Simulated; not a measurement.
# TiSi (Amm2): settings compared, part 2 of 2

The steps go on from the part before.

### 11 Phonons, PBEsol

input.yaml

```yaml
crystal:
  lattice:
    - [3.798949, 0.0, 0.0]
    - [0.0, 1.806697, 2.139481]
    - [0.0, -1.806697, 2.139481]
  atoms:
    - { symbol: Ti, position: [0.0, 0.044836, 0.044836] }
    - { symbol: Si, position: [0.5, 0.556664, 0.556664] }
hamiltonian:
  xc: pbesol
  pseudopotentials: { kind: paw }
kpoints:
  mp_grid: { grid: [6, 8, 8] }
scf:
  occupations: { method: fermi_dirac, width: 0.05 }
phonons:
  method: dfpt
  qmesh: [2, 2, 2]
  temperatures: { t_max: 1000, t_step: 100 }
  qpath:
    path:
      - [[0.0, 0.0, 0.0], [0.0, 0.428276372, -0.428276372], [0.0, 0.0, -0.5], [-0.5, 0.0, -0.5], [-0.5, 0.428276372, -0.428276372], [-0.5, 0.0, 0.0], [0.0, 0.0, 0.0], [0.0, -0.5, -0.5], [0.0, -0.428276372, -0.571723628], [-0.5, -0.428276372, -0.571723628], [-0.5, -0.5, -0.5], [0.0, -0.5, -0.5]]
      - [[-0.5, 0.0, 0.0], [-0.5, -0.5, -0.5]]
    npoints: 8
```

Potentials or basis: built-in PAW.

Command:

```sh
$ dft run input.yaml --threads 2 --pin off --max-ram 5632MiB --backend cpu --events-out ev --progress --plain --runs-dir out
```

What it wrote:

```text
Warning: phonons: the dynamical matrix that this run interpolates holds no multipole term above the dipole-dipole one, and a site of this crystal is no centre of inversion, so its interpolated transverse optical and acoustic branches and sound speeds can stay off near Gamma, and the density of states and the thermodynamics with them. What a run solves at a wave vector of phonons.qpoints, Gamma apart, where the deck admits one, is free of this, and under fd what a larger phonons.supercell samples
Warning: RAYON_NUM_THREADS=2 ignored (pool sized by the plan → 2); use --threads N
Engine: dft, aarch64-unknown-linux-gnu
Pseudopotentials: kind: paw
Pseudopotential: Ti, paw, valence charge 12, recommended cutoff 420 eV (normal), Ti.paw
Pseudopotential: Si, paw, valence charge 4, recommended cutoff 420 eV (normal), Si.paw
Functional definition: PBEsol
  exchange = pbesol_x
  correlation = pbesol_c
Crystal: 2 atoms, lattice volume = 29.369 Å³
Basis set: ecut = 420 eV, 573 PW (Γ), exchange–correlation on 54×40×40 points (8 copies of the dense FFT grid, shifted against one another)
Bands: 12, of which v1, the nominal top of the filled ones, is band 8 counted from 1 (7 counted from 0)
Symmetry: 4 space group operations
k-points: 84 of 384 (time reversal used)
Non-local potential: Ti, projectors of the file, l = 0: 3, l = 1: 2, l = 2: 3, l = 3: 1
Non-local potential: Si, projectors of the file, l = 0: 2, l = 1: 2, l = 2: 2
PAW form: soft (Blöchl's): semilocal exchange-correlation on the pseudo side does not see the compensation charge
PAW frozen core: Ti, regenerated for the run's functional, and the local potential with it (the file was generated under x = pbe(κ = 0.804, μ = 0.2195149727645171), c = pbe(β = 0.06672455060314922))
PAW frozen core: Si, regenerated for the run's functional, and the local potential with it (the file was generated under x = pbe(κ = 0.804, μ = 0.2195149727645171), c = pbe(β = 0.06672455060314922))
PAW one-centre angular grid: Ti, 590 points (default); XC on 64 Gauss nodes
PAW one-centre angular grid: Si, 110 points (default); XC on 64 Gauss nodes
Initial density: superposition of atomic densities (neutral atoms: chi_scale 0, normalization atom), corrected by the library's trained network
Initial wavefunctions: pseudopotential atomic-orbital guess
Functional: x = pbesol(κ = 0.804, μ = 0.12345679012345678), c = pbesol(β = 0.046)
SCF iter   1: F=—  HF=-3096.613917 eV  |F-HF|=—  |Δ(HF+E_count)|=         —  Δρ=7.05e-3  dr2=1.09e-2  ethr=1.77e-3  ⟨swp⟩=5.0  Hψ=5430  notcnv=0
preconditioner: auto → none  [metal: Δε(μ)=0.020 eV  Ē_g=6.196 eV  σ=0.050 eV  W_gap=0.10  n_scr=6 (ndim 8)  ℏωp=19.4 eV  f_vac=0.000  D(μ)=1.47/eV (n_scr^D=16)  sad-step TF]
SCF iter   2: F=—  HF=-3096.611213 eV  |F-HF|=—  |Δ(HF+E_count)|=   2.70e-3  Δρ=3.41e-3  dr2=2.70e-3  ethr=6.83e-5  ⟨swp⟩=2.0  Hψ=1984  notcnv=0
SCF iter   3: F=—  HF=-3096.610587 eV  |F-HF|=—  |Δ(HF+E_count)|=   6.26e-4  Δρ=2.40e-4  dr2=1.38e-5  ethr=1.69e-5  ⟨swp⟩=2.8  Hψ=1911  notcnv=0
SCF iter   4: F=—  HF=-3096.610587 eV  |F-HF|=—  |Δ(HF+E_count)|=   2.39e-7  Δρ=9.62e-5  dr2=5.07e-6  ethr=8.64e-8  ⟨swp⟩=2.1  Hψ=1431  notcnv=0
SCF iter   5: F=—  HF=-3096.610585 eV  |F-HF|=—  |Δ(HF+E_count)|=   1.99e-6  Δρ=1.64e-5  dr2=3.20e-8  ethr=3.17e-8  ⟨swp⟩=2.1  Hψ=1312  notcnv=0
SCF iter   6: F=—  HF=-3096.610584 eV  |F-HF|=—  |Δ(HF+E_count)|=   9.57e-7  Δρ=4.59e-6  dr2=6.78e-9  ethr=2.00e-10  ⟨swp⟩=2.0  Hψ=1685  notcnv=0
SCF iter   7: F=—  HF=-3096.610584 eV  |F-HF|=—  |Δ(HF+E_count)|=   1.70e-9  Δρ=4.00e-7  dr2=2.97e-11  ethr=4.24e-11  ⟨swp⟩=2.9  Hψ=1714  notcnv=0
SCF iter   8: F=-3096.610584 eV  HF=-3096.610584 eV  |F-HF|=9.09e-13  |Δ(HF+E_count)|=  5.91e-12  Δρ=5.78e-8  dr2=3.39e-13  ethr=1.00e-12  ⟨swp⟩=5.0  Hψ=3621  notcnv=0
SCF 1 converged in 8 iterations: F = -3096.610584 eV  dr2 = 3.39e-13
Initial density: read from a saved state, or passed on in memory by an earlier SCF of this step, an earlier step, the calling program or the single point that the run made first
iter 1 solved again at ethr=2.46e-8 eV; its pass at ethr=3.10e-3 eV (dr2=3.93e-6 eV) is discarded
SCF iter   1: F=—  HF=-3096.610583 eV  |F-HF|=—  |Δ(HF+E_count)|=         —  Δρ=7.98e-8  dr2=6.00e-13  ethr=2.46e-8  ⟨swp⟩=2.9  Hψ=8123  notcnv=0
eigensolver tolerance schedule: the retry pair's looser diagonalisation over-reported the residual by 6556601.80 of it (diagonalisation noise at an unbounded share of the residual, at the tolerance the schedule requests for it); recorded, not acted on — ethr = c·dr2/N_el stays at c = 1.0e-1
preconditioner: auto → none  [metal: Δε(μ)=0.012 eV  Ē_g=6.154 eV  σ=0.050 eV  W_gap=0.06  n_scr=6 (ndim 8)  ℏωp=19.4 eV  f_vac=0.000  D(μ)=1.50/eV (n_scr^D=16)]
SCF iter   2: F=—  HF=-3096.610584 eV  |F-HF|=—  |Δ(HF+E_count)|=   1.53e-6  Δρ=4.56e-8  dr2=2.70e-13  ethr=1.00e-12  ⟨swp⟩=2.3  Hψ=1790  notcnv=0
iter 3 did not close the SCF: its close was put off for the readings that it lacked (scf_convergence_deferred on its scf_iter line)
[... 13 lines left out ...]
NSCF: frozen V_eff on 272 k-points
DFPT response loops at q = (0, 0, -0.5) (fractional): mixed as the last ones told, above
NSCF: frozen V_eff on 168 k-points
DFPT response loops at q = (0, -0.5, -0.5) (fractional): mixed as the last ones told, above
NSCF: frozen V_eff on 168 k-points
DFPT response loops at q = (-0.5, 0, 0) (fractional): mixed as the last ones told, above
NSCF: frozen V_eff on 272 k-points
DFPT response loops at q = (-0.5, 0, -0.5) (fractional): mixed as the last ones told, above
NSCF: frozen V_eff on 168 k-points
DFPT response loops at q = (-0.5, -0.5, -0.5) (fractional): mixed as the last ones told, above
SCF converged after 8 iterations
Free energy (F): -3096.610584 eV
Harris-Foulkes:  -3096.610584 eV  (|F-HF|=9.09e-13)
Internal energy: -3096.598361 eV  (E = F + TS)
E sigma→0 (E₀):  -3096.604473 eV
Entropy (-TS):   -0.012223 eV (-6.112 meV/atom)
Fermi energy:    13.180265 eV
--- Per-component energies (eV) ---
  E_band       = -129.892311
  E_kinetic    = 316.231584
  E_local      = -960.617968  (includes V_loc(G=0)·N_el)
  E_nonlocal   = 35.166406
  E_hartree    = 411.974964
  E_xc         = -153.450779
  E_vxc        = -171.077304  (∫ρ·V_xc dr)
  E_paw        = -1521.716937  (= ΣΔE_a)
  E_vpaw       = -173.545088  (= ΣTr[D̂ρ^β])
  E_aug_tail   = 0.000132  (compensation charges beyond the density's cutoff)
  E_ewald      = -1224.356707
  E_core_change = 0.170945  (= ΣΔE_core)
  E_smearing   = -0.012223  (= −TS)
  E_closure    = -0.000000  (closes the sum)
  Σ components = -3096.610584   (vs F -3096.610584, Δ=0.00e0)
--- Band table (eV; the first three rows and the last of 84) ---
  k-point 0: bands = ["-43.2545", "-19.7752", "-19.3614", "-19.2620", "1.5362", "10.8038", "11.5995", "12.1188", "14.8239", "15.5295", "15.9995", "18.3272"]
  k-point 1: bands = ["-43.2445", "-19.7650", "-19.4136", "-19.2869", "1.8487", "11.0338", "11.3793", "12.0664", "15.1029", "15.6055", "15.6805", "16.8147"]
  k-point 2: bands = ["-43.2203", "-19.7402", "-19.5933", "-19.2900", "2.7613", "10.8391", "10.9243", "11.7923", "15.1949", "15.3715", "15.6159", "16.2630"]
  k-point 83: bands = ["-43.1220", "-19.8108", "-19.7177", "-19.6732", "8.3245", "9.3986", "9.9374", "10.0044", "15.3062", "15.6433", "15.9494", "17.2671"]
--- Phonons (Γ-DFPT): 6 representative perturbations + reference (Σ response iterations 18) ---
  ASR residual: 3.399e-4 → 0.000e0 eV/Å²; symmetrization residual: 1.233e-6 eV/Å²
  ASR residual per site (eV/Å²): 3.40e-4 1.83e-5
  Γ frequencies (cm⁻¹): 0.00 0.00 0.00 103.19 310.49 338.05
--- Phonons (arbitrary-q DFPT): 6 irreducible q on the 2×2×2 mesh ---
  q = [0.0000, 0.0000, 0.0000] (star 1, of the zone-centre solve; hermiticity 3.31e-7, symmetrization 3.61e-15): -0.00 0.00 0.00 103.19 310.49 338.05
  q = [0.0000, 0.0000, -0.5000] (star 2, 6 solved perturbations on 136 of 384 k-point pairs; hermiticity 4.53e-5, symmetrization 3.23e-5): 104.36 146.38 234.90 284.19 295.54 319.94
  q = [0.0000, -0.5000, -0.5000] (star 1, 6 solved perturbations on 84 of 384 k-point pairs; hermiticity 3.68e-5, symmetrization 4.25e-6): 161.96 205.35 250.86 261.93 342.42 382.24
  q = [-0.5000, 0.0000, 0.0000] (star 1, 6 solved perturbations on 84 of 384 k-point pairs; hermiticity 2.06e-7, symmetrization 2.60e-14): 97.62 110.50 194.87 203.67 255.03 313.46
  q = [-0.5000, 0.0000, -0.5000] (star 2, 6 solved perturbations on 136 of 384 k-point pairs; hermiticity 1.88e-5, symmetrization 1.25e-5): -59.68 164.13 171.77 230.02 339.30 371.41
  q = [-0.5000, -0.5000, -0.5000] (star 1, 6 solved perturbations on 84 of 384 k-point pairs; hermiticity 1.04e-5, symmetrization 5.08e-6): 131.97 197.34 247.90 274.46 289.18 340.27
  sum rule: each row above includes the acoustic sum rule's correction from the zone centre's row sums; it moved no ω² by more than (1.39 cm⁻¹)²
  mesh force constants: q→R imaginary residual 9.42e-18; ASR residual 3.399e-4 → 0.000e0 eV/Å²; symmetrization residual 7.105e-15 eV/Å²
  interpolated dispersion: 98 rows × 6 modes
  density of states and harmonic sums: on the 16×22×22 q-mesh, interpolated from the force constants of a 2×2×2 supercell (no non-analytic term)
  largest difference from the sums on the solved wave vectors: F 1.10e-1 eV, S 1.62e-4 and C_V 5.18e-5 eV/K
  zero-point energy: 0.082968 eV/cell   skipped modes (ω ≤ 0): 37, of them read as no rigid motion or as one in doubt: 34 (2.350e-2 modes/cell left out, lowest -59.68 cm⁻¹)   left out of the sums: 3.98e-3 of the cell's modes: C_V's classical limit lies that fraction below 3 k_B per atom; for a crystal, a wire or a layer, F and S can be off by more, and a phonons.interpolated_qmesh denser along its periods is the remedy for the sampling
```

It took 61 s on 2 threads of Arm Neoverse V1, shared host; peak memory 0.48 GiB.

Results:

```yaml
Free_energy: -3096.6106 eV
Band_gap_on_the_k_mesh: none (metal or under the smearing width)
Highest_phonon_frequency: 382 cm⁻¹
Most_unstable_mode: 60i cm⁻¹
```

Levels at points of the mesh, in eV from the Fermi level:
```
              k point  band 6  band 7  band 8  band 9  band 10  band 11
   (0.00, 0.00, 0.00)   -2.38   -1.58   -1.06    1.64     2.35     2.82
  (0.00, 0.00, -0.50)   -6.27   -2.80   -0.87    1.71     2.30     4.25
 (0.00, -0.50, -0.50)   -3.79   -1.34   -1.29   -0.86    -0.25     2.93
  (-0.50, 0.00, 0.00)   -6.44   -0.76    0.57    0.61     1.72     2.91
 (-0.50, 0.00, -0.50)   -4.72   -2.58   -1.72    1.41     1.79     1.87
(-0.50, -0.50, -0.50)   -3.78   -3.24   -3.18    2.13     2.46     2.77
```

Phonon frequencies in cm⁻¹ (negative: imaginary):
```tsv
q point	frequencies
(0.000, 0.000, 0.000)	0 0 0 103 310 338
(0.000, 0.000, -0.500)	104 146 235 284 296 320
(0.000, -0.500, -0.500)	162 205 251 262 342 382
(-0.500, 0.000, 0.000)	98 110 195 204 255 313
(-0.500, 0.000, -0.500)	-60 164 172 230 339 371
(-0.500, -0.500, -0.500)	132 197 248 274 289 340
```

Caveat: some modes are imaginary; the q mesh is small, so phonon branches between its points and thermal values are rough; the PAW data sets come from PBE, with cores solved anew for the run's functional, which leaves a small shift of forces and pressure.

### 12 Overview

```tsv
task	level	k mesh	cutoff (eV)	points for each segment of the path	q mesh	gap on the mesh (eV)
band structure	r2SCAN	7 × 10 × 10	500	14	-	none
equation of state	r2SCAN	7 × 10 × 10	500	-	-	-
phonons	PBEsol	6 × 8 × 8	420	8	2 × 2 × 2	none
```

Alike in all rows: potentials or basis built-in PAW; no spin polarisation; cell as given; smearing fermi-dirac 0.05 eV.

Caveats: the PAW data sets come from PBE, with cores solved anew for the run's functional, which leaves a small shift of forces and pressure (some runs); the PAW data sets were made with another functional, which shifts forces and pressure a little (some runs); some modes are imaginary (some runs).

Absolute energies hang on the potentials; compare differences alone.
